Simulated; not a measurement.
Write the native input for the program that does the following.

| Quantity | Value |
| --- | --- |
| Task | single point |
| Functional | PBE |
| Potentials or basis | built-in PAW |
| Cutoff | 420 eV (not typed: the program's choice for these potentials) |
| k mesh | 8 × 8 × 8 |
| Occupations | gaussian, width 0.021 eV |
| Spin | no spin polarisation |

MgTe:

```
Te Mg
1.0
     0.00000    2.97240    2.97240
     2.97240    0.00000    2.97240
     2.97240    2.97240    0.00000
Te Mg
1 1
Direct
  0.50000 0.50000 0.50000
  0.00000 0.00000 0.00000
```

The cell comes from a database or a generator and needn't be the stable form of this composition.

The input as run:

input.yaml

```yaml
crystal:
  lattice:
    - [0.0, 2.97239522, 2.97239522]
    - [2.97239522, 0.0, 2.97239522]
    - [2.97239522, 2.97239522, 0.0]
  atoms:
    - { symbol: Te, position: [0.5, 0.5, 0.5] }
    - { symbol: Mg, position: [0.0, 0.0, 0.0] }
hamiltonian:
  xc: pbe
  pseudopotentials: { kind: paw }
kpoints:
  mp_grid: { grid: [8, 8, 8] }
scf:
  occupations: { method: gaussian, width: 0.021 }
output:
  forces: true
  stress: true
  eigenvalues: true
```

Potentials or basis: built-in PAW.

Launch:

```sh
$ dft run input.yaml --threads 2 --pin off --max-ram 5632MiB --backend cpu --events-out ev --progress --plain --runs-dir out
```

Results of the run:

The pressure is 0.7 GPa. The band gap on the k mesh is 0.46 eV, indirect (least direct gap 2.20 eV).

Caveat: spin-orbit coupling is left out, which moves the levels of the heavy elements.

Run time: 0.85 s on 2 threads of Arm Neoverse V2, with other jobs on the host, peak memory 0.3 GiB.
